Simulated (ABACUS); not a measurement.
**InHg under changes of volume**

One of the cells (24.344 Å³/atom); the others are scaled copies at fixed shape and fractional positions:

```
CELL_PARAMETERS angstrom
1.79600 1.03692 4.35733
-1.79600 1.03692 4.35733
0.00000 -2.07384 4.35733
ATOMIC_POSITIONS crystal
Hg 0.00000 0.00000 0.00000
In 0.50000 0.50000 0.50000
```

| Property | Result |
| --- | --- |
| Program | ABACUS 3.10.1 |
| Functional | PBE |
| Potentials or basis | PseudoDojo NC SR 0.4.1 PBE standard |
| Cutoff | 966 eV |
| Density cutoff | 3864 eV |
| Basis | plane waves |
| k mesh | 9 × 9 × 9 |
| Occupations | fermi-dirac, width 0.05 eV |
| Spin | no spin polarisation |

```tsv
volume (Å³/atom)	energy over the lowest point (meV/atom)	pressure (GPa)
22.883	83.45	8.2
23.370	60.90	6.7
23.857	?	?
24.344	27.39	4.4
24.831	15.46	3.4
25.318	6.44	2.5
25.805	0.00	1.7
```

Question: What does the run at 23.857 Å³/atom give?

Answer: Energy over the lowest point 42.45 meV/atom; pressure 5.5 GPa.

Worked out: A Birch-Murnaghan fit of order 3 (a polynomial in V^(-2/3)) to the other rows has no minimum within the range. It gives 42.37 meV/atom at 23.857 Å³/atom, against the run's 42.45, and -dE/dV = 5.5 GPa, against 5.5.

Energies are extrapolated to zero smearing.

Timing: 7 timed runs behind this (PBE equation of state; inputs of 2 atoms) took 12 to 14 s of wall time each (median 12 s), on 4 MPI ranks of AMD EPYC 9R05 (Zen 5). Launch command: `OMP_NUM_THREADS=1 mpirun -np 4 abacus > log`. The hosts were shared with other jobs, which can slow a run.
